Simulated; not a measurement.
**YAs: a sweep of the smearing**

The task here is to estimate one member of a computed series from the others.

Method: DFT, PBE, all-electron LAPW, scalar-relativistic.

## The system as given

The structure is cubic, space group Fm-3m (No. 225). The conventional cell has a = 5.786 Å, b = 5.786 Å, c = 5.786 Å, α = 90.00°, β = 90.00°, γ = 90.00°. Y (site symmetry m-3m) is surrounded by 6 As at 2.89 Å. As (site symmetry m-3m) has 6 Y at 2.89 Å in its first shell of neighbours.

As a file:

```cif
data_structure
_symmetry_space_group_name_H-M 'Fm-3m'
_symmetry_Int_Tables_number 225
_cell_length_a 5.7860
_cell_length_b 5.7860
_cell_length_c 5.7860
_cell_angle_alpha 90.000
_cell_angle_beta 90.000
_cell_angle_gamma 90.000
_cell_volume 193.70
loop_
_atom_site_label
_atom_site_type_symbol
_atom_site_symmetry_multiplicity
_atom_site_Wyckoff_symbol
_atom_site_fract_x
_atom_site_fract_y
_atom_site_fract_z
_atom_site_occupancy
Y1 Y 4 a 0.00000 0.00000 0.00000 1
As1 As 4 b 0.50000 0.00000 0.00000 1
```

The file gives the conventional cell by its symmetry; the runs use the cell typed in the input.

The cell comes from a crystallographic database entry that wasn't checked; take it as a given geometry, which may be far from equilibrium.

Atoms are numbered in the order of the input: Y1, As2.

The first run:

input.yaml

```yaml
crystal:
  lattice:
    - [0.0, 2.893, 2.893]
    - [2.893, 0.0, 2.893]
    - [2.893, 2.893, 0.0]
  atoms:
    - { symbol: "Y", position: [0.0, 0.0, 0.0] }
    - { symbol: As, position: [0.5, 0.5, 0.5] }
kpoints:
  mp_grid: { grid: [12, 12, 12] }
scf:
  occupations: { method: methfessel_paxton, width: 0.2 }
hamiltonian:
  xc: pbe
  pseudopotentials: { kind: all_electron, lapw: { basis_error: 0.00025 } }
output:
  forces: true
  stress: true
  eigenvalues: true
```

Run with:

```bash
dft run input.yaml --threads 1 --pin off --max-ram 2048MiB --backend cpu --events-out ev --progress --plain --runs-dir out
```

Steps of the session up to this table: With Methfessel–Paxton smearing of 0.2 eV; With Gaussian smearing of 0.05 eV; With Fermi–Dirac smearing of 0.01 eV; With Fermi–Dirac smearing of 0.28 eV; With tetrahedron filling.

One of the session's tables, all rows but one given; the rest of the session is left out.

```
                            smearing  energy from the first row (meV/atom)
Methfessel–Paxton smearing of 0.2 eV                                  0.00
        Gaussian smearing of 0.05 eV                                     ?
     Fermi–Dirac smearing of 0.01 eV                                  0.30
     Fermi–Dirac smearing of 0.28 eV                                  6.22
                 tetrahedron filling                                 -0.01
```

Estimate the missing values for Gaussian smearing of 0.05 eV.

The run gave: energy from the first row (meV/atom): 0.25. In the column «energy from the first row (meV/atom)» it lies between Methfessel–Paxton smearing of 0.2 eV (0.00) and Fermi–Dirac smearing of 0.01 eV (0.30).

Energies are those extrapolated to zero smearing.

Caveats from the session: Warnings in the runs' records: band table not solved further, tetrahedron derivatives may miss energy slope.

Cost: 5 timed runs behind this (inputs of 2 atoms) took 26 to 32 s of wall time each (median 29 s), on one thread of Arm Neoverse V1. The hosts were shared, and the program was a development build.
